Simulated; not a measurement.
# How far is PAW off for Na2Te?

```
Na Te
1.0
     0.00000    3.63298    3.63298
     3.63298    0.00000    3.63298
     3.63298    3.63298    0.00000
Na Te
2 1
Direct
  0.25000 0.25000 0.25000
  0.75000 0.75000 0.75000
  0.00000 0.00000 0.00000
```

Atoms are numbered in the order listed.

Conventional cell: a = 7.266 Å, b = 7.266 Å, c = 7.266 Å, α = 90.00°, β = 90.00°, γ = 90.00°. Na (atom 1) has 4 Te at 3.15 Å as nearest neighbours. Te (atom 3) is surrounded by 8 Na at 3.15 Å.

The cell is the one relaxed in the Materials Project (mp-2784), not relaxed further here; entries there can be hypothetical.

No spin–orbit coupling, which matters for the heavy atoms here.

Levels of theory: DFT, LDA, PAW with the program's default frozen-core files, scalar-relativistic; DFT, LDA, all-electron PAW with datasets made for the crystal, scalar-relativistic; DFT, LDA, all-electron LAPW, scalar-relativistic.

For PAW: a Γ-centred 7×7×7 k mesh, Fermi–Dirac smearing of 0.01 eV, cutoff 420 eV, no spin polarisation; the PAW files were made with PBE, and the program remakes their frozen cores for this functional. The crystal-made all-electron datasets (AE datasets) take a cutoff of 160 eV at this cell. LAPW targets a basis error of 1 meV/atom. The runs share mesh, smearing and spin set-up. Plane-wave (PAW) pressures include the program's estimate of the Pulay term.

Stress and pressure are positive in compression.

Levels count from the top of the valence band.

| quantity | PAW | AE datasets | LAPW |
| --- | --- | --- | --- |
| pressure (GPa) | -1.28 | -1.28 | -1.28 |
| band gap (eV) | 1.885 | 1.886 | 1.886 |
| highest filled level at X (eV) | -0.613 | -0.614 | -0.614 |
| lowest empty level at X (eV) | 2.923 | 2.922 | 2.922 |
| highest filled level at U (eV) | -0.483 | -0.484 | -0.484 |
| lowest empty level at U (eV) | 3.511 | 3.511 | 3.511 |
| highest filled level at L (eV) | -0.200 | -0.200 | -0.200 |
| lowest empty level at L (eV) | 3.327 | 3.327 | 3.327 |

PAW's pressure differs from the LAPW value by about 0.01 GPa or less.

Timing: 3 timed runs behind this (inputs of 3 atoms) took 20 to 24 s of wall time each, on one thread (processor not recorded). Launch command: `dft run input.yaml --threads 1 --pin off --max-ram 4096MiB --backend cpu --events-out ev --progress --plain --runs-dir out`. The program was a development build.
